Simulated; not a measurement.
# InPS4: Wannier functions and tight-binding models, part 4 of 4

Where do the localised orbitals of InPS4 sit, how far are they spread, and how do the settings change that? The runs, in order: PBE, anion s p, 4×4×4; PBE, anion s p, 6×6×6; PBE, anion p, 4×4×4; PBE, all s p, disentangled, 4×4×4; PBE, cation s and anion p, disentangled, 4×4×4; r2SCAN, anion s p, 4×4×4; r2SCAN, anion p, 4×4×4; r2SCAN, all s p, disentangled, 4×4×4 (level, trial orbitals, Wannier mesh).

Plane waves, PAW; no spin-orbit coupling unless a run is so named.

## 8. r2SCAN, anion p, 4×4×4

The input, input.yaml:

```yaml
crystal:
  lattice:
    - [-2.8834913053, 2.8834913053, 4.5104629513]
    - [2.8834913053, -2.8834913053, 4.5104629513]
    - [2.8834913053, 2.8834913053, -4.5104629513]
  atoms:
    - { symbol: In, position: [0.0, 0.0, 0.0] }
    - { symbol: P, position: [0.25, 0.75, 0.5] }
    - { symbol: S, position: [0.3613109338, 0.4353892199, 0.5355363233] }
    - { symbol: S, position: [0.5646107801, 0.1001471034, 0.9259217139] }
    - { symbol: S, position: [0.8998528966, 0.8257746105, 0.4644636767] }
    - { symbol: S, position: [0.1742253895, 0.6386890662, 0.0740782861] }
kpoints:
  mp_grid: { grid: [6, 6, 6] }
  band_path:
    path:
      - [[0.0, 0.0, 0.0], [1.970502452184e-18, -1.970502452184e-18, 0.5], [0.25, 0.25, 0.25], [1.4013429925e-17, 0.5, -1.4013429925e-17], [0.0, 0.0, 0.0], [0.5, 0.5, -0.5], [0.35217274497, 0.64782725503, -0.35217274497]]
      - [[-0.35217274497, 0.35217274497, 0.35217274497], [0.0, 0.0, 0.0]]
      - [[1.970502452184e-18, -1.970502452184e-18, 0.5], [-0.2043454899401, 0.2043454899401, 0.5]]
      - [[0.5, 0.5, -0.2043454899401], [0.5, 0.5, -0.5]]
    npoints: 10
hamiltonian:
  xc: r2scan
scf:
  occupations: { method: fixed }
  n_extra_bands: 6
output:
  forces: false
  stress: false
  eigenvalues: true
  wannier:
    kmesh: [4, 4, 4]
    projections: [{ species: S, l: p, shell: 3 }, { species: P, l: p, shell: 3 }]
    minimise: true
    write_hr: true
    conv_tol: 1.0e-08
    max_iter: 3000
```

On the command line:

```
$ dft run input.yaml --threads 2 --pin off --max-ram 20275MiB --backend cpu --events-out ev --progress --plain --runs-dir out
```

Standard output:

```text
scf.n_extra_bands = 6 over 21 filled bands (N_el = 42.0): the run solves 27 bands
Engine: dft, x86_64-unknown-linux-gnu
Pseudopotentials: kind: paw
Pseudopotential: In, paw, valence charge 13, recommended cutoff 500 eV (meta_gga), In.paw
Pseudopotential: P, paw, valence charge 5, recommended cutoff 500 eV (meta_gga), P.paw
Pseudopotential: S, paw, valence charge 6, recommended cutoff 500 eV (meta_gga), S.paw
Functional definition: r2SCAN
  parameter k0 = 0.174
  parameter k1 = 0.065
  parameter a1 = 4.9479
  exchange = r2scan_x(k0 = k0, k1 = k1, a1 = a1)
  correlation = r2scan_c
Crystal: 6 atoms, lattice volume = 150.009 Å³
Basis set: ecut = 500 eV, 3833 PW (Γ), exchange–correlation on 180×180×180 points (64 copies of the dense FFT grid, shifted against one another)
Bands: 27, of which v1, the nominal top of the filled ones, is band 21 counted from 1 (20 counted from 0)
Symmetry: 4 space group operations
Space group: I-4 (ITA 82), of the structure as read, at distance tolerance 5.3e-5 Å
k-points: 36 of 216 (time reversal used)
Non-local potential: In, projectors of the file, l = 0: 2, l = 1: 2, l = 2: 2, l = 3: 2
Non-local potential: P, projectors of the file, l = 0: 2, l = 1: 2, l = 2: 2
Non-local potential: S, projectors of the file, l = 0: 2, l = 1: 2, l = 2: 2
PAW form: soft (Blöchl's): semilocal exchange-correlation on the pseudo side does not see the compensation charge
PAW frozen core: In, regenerated for the run's functional (the file was generated under x = pbe(κ = 0.804, μ = 0.2195149727645171), c = pbe(β = 0.06672455060314922))
PAW frozen core: P, regenerated for the run's functional (the file was generated under x = pbe(κ = 0.804, μ = 0.2195149727645171), c = pbe(β = 0.06672455060314922))
PAW frozen core: S, regenerated for the run's functional (the file was generated under x = pbe(κ = 0.804, μ = 0.2195149727645171), c = pbe(β = 0.06672455060314922))
PAW one-centre angular grid: In, 590 points (default); XC on 289 of its mesh's 2783 points in the sphere
PAW one-centre angular grid: P, 302 points (default); XC on 160 Gauss nodes
PAW one-centre angular grid: S, 302 points (default); XC on 160 Gauss nodes
Initial density: superposition of atomic densities (neutral atoms: chi_scale 0, normalization atom), corrected by the library's trained network
Initial wavefunctions: pseudopotential atomic-orbital guess
Functional: x = r2scan, c = r2scan; τ floored in thin density (d = 2e-4 eV/Å³)
SCF iter   1: F=—  HF=-9997.185934 eV  |F-HF|=—  |Δ(HF+E_count)|=         —  Δρ=5.86e-3  dr2=4.71e-2  dr2_τ=7.81e-2  ethr=1.77e-3  ⟨swp⟩=5.8  Hψ=4660  notcnv=0  defer=143
preconditioner: auto → Resta (q_TF=auto, 2.207 Å⁻¹)  ε∞=3.5  [insulator: Δε(μ)=2.847 eV  Ē_g=12.356 eV  n_scr=26 (ndim 8)  ℏωp=19.6 eV  f_vac=0.040  ε∞_Penn≈3.5]
SCF iter   2: F=—  HF=-9997.218253 eV  |F-HF|=—  |Δ(HF+E_count)|=   3.23e-2  Δρ=2.95e-3  dr2=9.72e-3  dr2_τ=2.70e-4  ethr=1.12e-4  ⟨swp⟩=2.7  Hψ=2082  notcnv=0  defer=143
SCF iter   3: F=—  HF=-9997.215558 eV  |F-HF|=—  |Δ(HF+E_count)|=   2.69e-3  Δρ=7.42e-4  dr2=8.28e-4  dr2_τ=3.47e-5  ethr=2.31e-5  ⟨swp⟩=3.0  Hψ=1745  notcnv=0  defer=144
SCF iter   4: F=—  HF=-9997.215514 eV  |F-HF|=—  |Δ(HF+E_count)|=   4.44e-5  Δρ=1.22e-4  dr2=2.96e-5  dr2_τ=2.47e-6  ethr=1.97e-6  ⟨swp⟩=2.0  Hψ=1367  notcnv=0  defer=144
SCF iter   5: F=—  HF=-9997.215577 eV  |F-HF|=—  |Δ(HF+E_count)|=   6.31e-5  Δρ=4.55e-5  dr2=5.26e-6  dr2_τ=2.52e-7  ethr=7.06e-8  ⟨swp⟩=2.0  Hψ=1573  notcnv=0  defer=68
SCF iter   6: F=—  HF=-9997.215578 eV  |F-HF|=—  |Δ(HF+E_count)|=   1.24e-6  Δρ=1.29e-5  dr2=3.99e-7  dr2_τ=1.18e-8  ethr=1.25e-8  ⟨swp⟩=2.0  Hψ=1629  notcnv=0  defer=68
SCF iter   7: F=-9997.215578 eV  HF=-9997.215578 eV  |F-HF|=1.02e-8  |Δ(HF+E_count)|=   2.53e-7  Δρ=2.49e-6  dr2=2.13e-8  dr2_τ=4.95e-10  ethr=2.38e-10  ⟨swp⟩=10.8  Hψ=4285  notcnv=0
SCF 1 converged in 7 iterations: F = -9997.215578 eV  dr2 = 2.13e-8
NSCF: frozen V_eff on 94 k-points
NSCF: frozen V_eff on 16 k-points
the Wannier pass solved 16 of the 64 points of its mesh, and has the states at the others by symmetry: states obtained by the crystal's operations at points that were solved too leave a residual of 1.85e-13 eV (read by the count's bands and the next), within 1.11e-5 eV
NSCF: frozen V_eff on 16 k-points
the Wannier pass solved 16 of the 64 points of its mesh, and has the states at the others by symmetry: states obtained by the crystal's operations at points that were solved too leave a residual of 1.01e-13 eV (read by the count's bands and the next), within 1.11e-5 eV
SCF converged after 7 iterations
Free energy (F): -9997.215578 eV
Harris-Foulkes:  -9997.215578 eV  (|F-HF|=1.02e-8)
Internal energy: -9997.215578 eV  (E = F + TS)
E sigma→0 (E₀):  -9997.215578 eV
Fermi energy:    3.717192 eV
--- Per-component energies (eV) ---
  E_band       = -169.122555
  E_kinetic    = 741.094105
  E_local      = -2326.434237  (includes V_loc(G=0)·N_el)
  E_nonlocal   = 514.612937
  E_hartree    = 882.953528
  E_xc         = -624.765814
  E_vxc        = -548.718698  (∫ρ·V_xc dr)
  E_paw        = -7200.246465  (= ΣΔE_a)
  E_vpaw       = -344.333899  (= ΣTr[D̂ρ^β])
  E_aug_tail   = 0.000012  (compensation charges beyond the density's cutoff)
  E_vtau       = 28.749037  (kinetic-family band-sum trace: ∫τ·v_τ [+ j·A + Jᵃ·Aᵃ] dr)
  E_ewald      = -1984.865282
  E_core_change = 0.435637  (= ΣΔE_core)
  E_smearing   = -0.000000  (= −TS)
  E_closure    = -0.000000  (closes the sum)
  Σ components = -9997.215578   (vs F -9997.215578, Δ=0.00e0)
--- Band table (eV; the first three rows and the last of 36) ---
  k-point 0: bands = ["-12.2324", "-10.9723", "-10.8874", "-10.8874", "-10.6286", "-10.6147", "-8.7484", "-8.7484", "-8.2697", "-5.1844", "-1.5552", "-1.5552", "-0.8558", "-0.1839", "0.6583", "1.8449", "2.3191", "2.3191", "3.0670", "3.0670", "3.2986", "6.5865", "7.2532", "7.8770", "9.0763", "9.0763", "9.8863"]
  k-point 1: bands = ["-12.2032", "-10.9811", "-10.8816", "-10.8358", "-10.6280", "-10.6135", "-8.8804", "-8.7812", "-8.3375", "-4.9723", "-1.8890", "-1.4368", "-0.8934", "0.2589", "0.7575", "1.9291", "2.2255", "2.2981", "2.8630", "2.9903", "3.0955", "6.9868", "7.4456", "8.0167", "8.9591", "9.0665", "9.8803"]
  k-point 2: bands = ["-12.1470", "-11.0006", "-10.8684", "-10.7062", "-10.6242", "-10.6111", "-9.1406", "-8.8225", "-8.5107", "-4.5064", "-2.3742", "-1.1270", "-0.9850", "0.6050", "1.0039", "1.6351", "2.0014", "2.4190", "2.8694", "2.9353", "3.4123", "6.9985", "7.4122", "8.1758", "8.7721", "8.9964", "9.5295"]
  k-point 35: bands = ["-12.1394", "-10.8601", "-10.8601", "-10.7060", "-10.6615", "-10.5652", "-9.1963", "-8.8690", "-8.8690", "-4.0213", "-1.8927", "-0.9455", "-0.9455", "-0.3583", "1.5392", "1.6537", "1.8915", "1.8915", "2.9179", "3.2827", "3.2827", "6.6740", "7.0412", "7.8229", "7.8229", "9.1910", "9.6204"]
Wannier search: line search 1 of at most 3000: gauge-dependent spread (as the search counts it) 4.0007418 Å², largest recent change 1.3e0 Å² and fall left 6.6e-3 Å² against conv_tol 1.0e-8 Å², 0 stops escaped
```

Wall time 25 s (2 threads of AMD EPYC 7R13 (Zen 3), shared host); peak memory 0.97 GiB.

wannier.win names the bands that the functions span: 11-21, combinations of 22-28 (counted from 1; 21 are filled). Combinations are drawn from entangled bands, so such a model needn't follow any one band.

The head of wannier.spreads.toml:

```toml
omega_i_ang2 = 39.94917427243833
omega_d_ang2 = 0.04659756770079523
omega_od_ang2 = 3.7366494201927822
omega_total_ang2 = 43.732421260331904
least_projectability = 0.2189732262328551
b_vectors_match_mmn = true
n_iter = 34
converged = true
rejected_fitted_steps = 0
```

The functions (centres in Å, on-site energies from the top of the filled bands):

```
 n      x       y       z  spread (Å²)  on-site (eV)  nearest atoms  distance (Å)
 1  1.754   1.162   1.191        3.529        -0.502             S3          0.17
 2  1.573   1.175   1.074        2.419        -2.246             S3          0.26
 3  1.695   1.266   1.179        1.914        -0.834             S3          0.09
 4  1.161   4.014  -1.190        3.544        -0.464             S4          0.17
 5  1.266   4.073  -1.179        1.922        -0.823             S4          0.09
 6  1.176   4.193  -1.075        2.418        -2.239             S4          0.26
 7  1.130   1.721   5.701        3.529        -0.502             S5          0.17
 8  1.311   1.708   5.585        2.419        -2.246             S5          0.26
 9  1.189   1.618   5.690        1.914        -0.834             S5          0.09
10  1.722  -1.130   3.321        3.544        -0.464             S6          0.17
11  1.617  -1.189   3.332        1.922        -0.823             S6          0.09
12  1.708  -1.310   3.436        2.418        -2.239             S6          0.26
13  2.719  -0.083   2.147        3.851         1.284             P2          0.21
14  2.883   0.000   2.470        4.539         1.384             P2          0.21
15  3.048   0.083   2.147        3.851         1.284             P2          0.21
```

Along the path each interpolated band stays within 0.02, 0.04, 0.03, 0.01, 0.01, 0.02, 0.01, 0.01, 0.02, 0.02, 0.02, 0.31 and so on, 0.48 at most for the rest, eV of the nearest computed level, from the lowest band up.

The least projectability is 0.22: some state is hardly reached by the trial orbitals.

## 9. r2SCAN, all s p, disentangled, 4×4×4

Edit input.yaml of step 8 so:

```diff
@@ -25,3 +25,3 @@
   occupations: { method: fixed }
-  n_extra_bands: 6
+  n_extra_bands: 24
 output:
@@ -32,3 +32,9 @@
     kmesh: [4, 4, 4]
-    projections: [{ species: S, l: p, shell: 3 }, { species: P, l: p, shell: 3 }]
+    projections:
+      - { species: S, l: s, shell: 3 }
+      - { species: S, l: p, shell: 3 }
+      - { species: P, l: s, shell: 3 }
+      - { species: P, l: p, shell: 3 }
+      - { species: In, l: s, shell: 5 }
+      - { species: In, l: p, shell: 5 }
     minimise: true
@@ -37 +43,2 @@
     max_iter: 3000
+    disentanglement: { window: [-22.28, 22.59], frozen_window: [-4.28, 8.09] }
```

On the command line:

```
$ dft run input.yaml --threads 2 --pin off --max-ram 20275MiB --backend cpu --events-out ev --progress --plain --runs-dir out
```

Standard output (excerpt; [...] marks lines left out):

```text
scf.n_extra_bands = 24 over 21 filled bands (N_el = 42.0): the run solves 45 bands
[...]
[... 5 set-up lines as earlier in the session ...]
[...]
Crystal: 6 atoms, lattice volume = 150.009 Å³
[...]
Free energy (F): -9997.215579 eV
[...]
E sigma→0 (E₀):  -9997.215579 eV
Fermi energy:    3.717165 eV
[...]
--- Band table (eV; the first three rows and the last of 36) ---
[...]
Wannier search: line search 1 of at most 3000: gauge-dependent spread (as the search counts it) 13.7560214 Å², largest recent change 4.0e0 Å² and fall left 2.1e-2 Å² against conv_tol 1.0e-8 Å², 0 stops escaped
WARN: <dir> 16 periodic images of 16 elements of H(R) lie 4.88e-4 to 1.95e-3 Å beyond their element's nearest image, near the 9.77e-4 Å window within which an element is shared among its images; whether they share it moves the interpolated H(k) by 4.7e-3 eV (Frobenius norm, root mean [...]
```

It took 53 s on 2 threads of AMD EPYC 7R13 (Zen 3), shared host; peak memory 1.1 GiB.

The windows are typed on the program's own energy scale, on which the last band filled by count tops at 3.72 eV.

The head of wannier.spreads.toml:

```toml
omega_i_ang2 = 28.17908860356161
omega_d_ang2 = 0.003955401759130804
omega_od_ang2 = 4.740337719205173
omega_total_ang2 = 32.92338172452591
least_projectability = 0.6976161407615422
b_vectors_match_mmn = true
n_iter = 50
converged = true
rejected_fitted_steps = 3
dis_converged = true
dis_n_iter = 593
dis_n_moved = 0
dis_level_miss = 0.005978759031822682
```

The functions (centres in Å, on-site energies from the top of the filled bands):

```
 n       x       y       z  spread (Å²)  on-site (eV)  nearest atoms  distance (Å)
 1   1.436   1.062   1.491        1.155        -3.744             S3          0.52
 2   1.062   4.331  -1.491        1.155        -3.744             S4          0.52
 3   1.447   1.821   6.002        1.155        -3.744             S5          0.52
 4   1.821  -1.447   3.019        1.155        -3.744             S6          0.52
 5   2.010   1.001   0.854        1.215        -3.772             S3          0.53
 6   2.118   1.588   1.485        1.210        -2.903             S3          0.54
 7   1.523   1.645   0.928        1.379        -2.801             S3          0.47
 8   1.001   3.757  -0.854        1.215        -3.772             S4          0.53
 9   1.645   4.244  -0.928        1.379        -2.801             S4          0.47
10   1.588   3.648  -1.485        1.210        -2.903             S4          0.54
11   0.873   1.882   5.364        1.215        -3.772             S5          0.53
12   0.765   1.295   5.995        1.210        -2.903             S5          0.54
13   1.361   1.239   5.438        1.379        -2.801             S5          0.47
14   1.882  -0.873   3.656        1.215        -3.772             S6          0.53
15   1.239  -1.361   3.582        1.379        -2.801             S6          0.47
16   1.295  -0.765   3.026        1.210        -2.903             S6          0.54
17   3.317   0.340   1.856        1.384        -1.293             P2          0.68
18   3.224  -0.433   2.654        1.384        -1.293             P2          0.68
19   2.450  -0.340   1.856        1.384        -1.293             P2          0.68
20   2.543   0.433   2.654        1.384        -1.293             P2          0.68
21  -0.570  -0.503  -0.574        1.888         3.023            In1          0.95
22  -0.503   0.570   0.574        1.888         3.023            In1          0.95
23   0.570   0.503  -0.574        1.888         3.023            In1          0.95
24   0.503  -0.570   0.574        1.888         3.023            In1          0.95
```

Along the path each interpolated band stays within 0.29, 0.11, 0.09, 0.05, 0.03, 0.00, 0.01, 0.01, 0.01, 0.01, 0.01, 0.00 and so on, 0.87 at most for the rest, eV of the nearest computed level, from the lowest band up; bands outside the frozen window needn't match, and between the mesh's points a coarse mesh lets the others stray too.

## 10. Comparison

```
                                           run  functions  total spread (Å²)  invariant part (Å²)  mean spread (Å²)  largest miss of a band (eV)  time
                         PBE, anion s p, 4×4×4         20             43.047               36.751             2.152                         0.44  15 s
                         PBE, anion s p, 6×6×6         20             48.470               42.256             2.424                         0.47  26 s
                           PBE, anion p, 4×4×4         15             43.657               39.882             2.910                         0.45  14 s
             PBE, all s p, disentangled, 4×4×4         24             32.077               27.433             1.337                         0.83  34 s
PBE, cation s and anion p, disentangled, 4×4×4         16             35.681               33.205             2.230                         0.47  22 s
                      r2SCAN, anion s p, 4×4×4         20             42.959               36.709             2.148                         0.48  26 s
                        r2SCAN, anion p, 4×4×4         15             43.732               39.949             2.915                         0.48  25 s
          r2SCAN, all s p, disentangled, 4×4×4         24             32.923               28.179             1.372                         0.87  53 s
```

## 11. Summary of results

The summary covers parts 1 to 4.

```
                                                    quantity                                 value
                         total spread, PBE, anion s p, 4×4×4            43.05 Å² over 20 functions
                         total spread, PBE, anion s p, 6×6×6            48.47 Å² over 20 functions
                           total spread, PBE, anion p, 4×4×4            43.66 Å² over 15 functions
             total spread, PBE, all s p, disentangled, 4×4×4            32.08 Å² over 24 functions
total spread, PBE, cation s and anion p, disentangled, 4×4×4            35.68 Å² over 16 functions
                      total spread, r2SCAN, anion s p, 4×4×4            42.96 Å² over 20 functions
                        total spread, r2SCAN, anion p, 4×4×4            43.73 Å² over 15 functions
          total spread, r2SCAN, all s p, disentangled, 4×4×4            32.92 Å² over 24 functions
                                    centres of the first set  0.42 to 0.83 Å from the nearest atom
```

With PBE, anion s p, 4×4×4 the 20 functions move off the atoms, with a mean spread of 2.15 Å²; 85 % of the total is gauge invariant. The total spread goes from 43.05 Å² on 4×4×4 to 48.47 Å² on 6×6×6: finite differences in k understate it on coarse meshes, while the largest miss of a band goes from 0.44 to 0.47 eV. On one set and mesh the functional gives 43.05 (PBE), 42.96 (r2SCAN) Å². The disentangled models miss some band by up to 0.9 eV, which may lie outside their frozen windows.
